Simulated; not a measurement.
**MnRh: magnetic states**

The task here is to estimate one member of a computed series from the others.

Computed with an electronic-structure code (DFT PBE, scalar-relativistic, plane waves, PAW, unless a step's input says otherwise).

## The starting structure

It takes space group Pm-3m (No. 221, cubic). Conventional cell: a = 3.044 Å, b = 3.044 Å, c = 3.044 Å, α = 90.00°, β = 90.00°, γ = 90.00°. Mn (site symmetry m-3m) is surrounded by 8 Rh at 2.64 Å. Around Rh (site symmetry m-3m) lie 8 Mn at 2.64 Å.

Structure file:

```xyz
2
Lattice="3.0440 0.0000 0.0000 0.0000 3.0440 0.0000 0.0000 0.0000 3.0440" Properties=species:S:1:pos:R:3 pbc="T T T"
Mn    0.0000    0.0000    0.0000
Rh    1.5220    1.5220    1.5220
```

Source of the structure: the Crystallography Open Database. It is taken as it stands there.

Set-up of the first run:

input.yaml

```yaml
crystal:
  lattice:
    - [3.044, 0.0, 0.0]
    - [0.0, 3.044, 0.0]
    - [0.0, 0.0, 3.044]
  atoms:
    - { symbol: Mn, position: [0.0, 0.0, 0.0], spin: 4.0 }
    - { symbol: Rh, position: [0.5, 0.5, 0.5] }
basis:
  ecutwfc: 420
kpoints:
  mp_grid: { grid: [6, 6, 6] }
hamiltonian:
  xc: pbe
scf:
  occupations: { method: gaussian, width: 0.1 }
output:
  forces: true
  stress: true
  eigenvalues: true
  populations: true
magnetization:
  spin_polarized: true
```

Command:

```bash
> dft run input.yaml --threads 1 --pin off --max-ram 2560MiB --backend cpu --events-out ev --progress --plain --runs-dir out
```

Steps of the session up to this table: Quick check of gap, pressure and forces; Base run on a denser mesh; Start: no spin polarisation; Magnetic start: ferromagnetic; Magnetic start: large parallel starting moments; Start: antiferromagnetic, doubled cell, propagation vector (0, 0, 1/2); Start: antiferromagnetic, doubled cell, propagation vector (0, 1/2, 1/2); Start: antiferromagnetic, doubled cell, propagation vector (1/2, 1/2, 1/2); Magnetic start: small parallel starting moments.

One table of the session follows, with a row left open; its other results are not shown here.

It belongs to the step «Which state is lowest». 

```
                                                              start  energy above the lowest (meV/atom)  pressure (GPa)
                                                      ferromagnetic                                0.00            -2.0
                                    large parallel starting moments                                0.00            -2.0
                                    small parallel starting moments                                0.00            -2.0
  antiferromagnetic, doubled cell, propagation vector (0, 1/2, 1/2)                                6.06            -1.8
antiferromagnetic, doubled cell, propagation vector (1/2, 1/2, 1/2)                                   ?               ?
    antiferromagnetic, doubled cell, propagation vector (0, 0, 1/2)                                53.3            -0.8
                                                            no spin                                 646           -19.4
```

**Question.** Estimate the row for antiferromagnetic, doubled cell, propagation vector (1/2, 1/2, 1/2).

**Answer.** energy above the lowest (meV/atom): 39.5; pressure (GPa): -1.5. In the column «energy above the lowest (meV/atom)» it lies between antiferromagnetic, doubled cell, propagation vector (0, 1/2, 1/2) (6.06) and antiferromagnetic, doubled cell, propagation vector (0, 0, 1/2) (53.3).

Run times: 9 of the runs behind this (PBE single point; inputs of 2 to 4 atoms) took 2.6 to 45 s of wall time each (median 11 s), on one thread of Arm Neoverse V2. The hosts were shared, and the program was a development build.
